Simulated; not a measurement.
## Is this Zr3Sn stable against decomposition?

Theory: DFT PBE, scalar-relativistic, plane waves, PAW. All cells share a 420 eV cutoff and Γ-centred k meshes spaced about 0.3 Å⁻¹ or finer (0.25 for metals, 2π included). No spin polarisation.

The zero of energy is the elements' standard structures at the same level; no fitted shifts are applied. The references include grey tin.

All energies are static (0 K, no zero-point motion). For metals, differences of a few meV/atom aren't resolved.

The competitors are the elements and 5 reference phases of this chemical system (from databases or known types: Zr3Sn, Zr5Sn3, Zr5Sn4, ZrSn, ZrSn2), relaxed at the same level; other known phases may be missing.

The candidate was reached from: V3Sn type (Pm-3n).

Space group Pm-3n (No. 223). a = 5.639 Å, b = 5.639 Å, c = 5.639 Å, α = 90.00°, β = 90.00°, γ = 90.00°
```json
{"atom": "Zr", "site": "6c", "symmetry": "-4m.2", "x": "0.2500", "y": "0.0000", "z": "0.5000"}
{"atom": "Sn", "site": "2a", "symmetry": "m-3.", "x": "0.0000", "y": "0.0000", "z": "0.0000"}
```

Question: Into what would it decompose?

Answer: Its formation energy is -0.363 eV/atom. The lowest competing mixture at this composition is this:

| phase | space group | source | share of atoms | ΔE_f (eV/atom) |
| --- | --- | --- | --- | --- |
| Zr | - | element | 0.3333 | -0.0009 |
| Zr5Sn3 | P6_3/mcm (No. 193) | Materials Project | 0.6667 | -0.565 |

The lowest database cell of Zr (-0.0009) lies slightly below the reference, hence the non-zero entry.

The mixture lies at -0.377 eV/atom, and the candidate lies 14 meV/atom above it. The same end was reached from a cell as deposited in COD. That margin is within the range where metastable phases are often made. Phonons aren't part of this comparison. It has the A15 type.
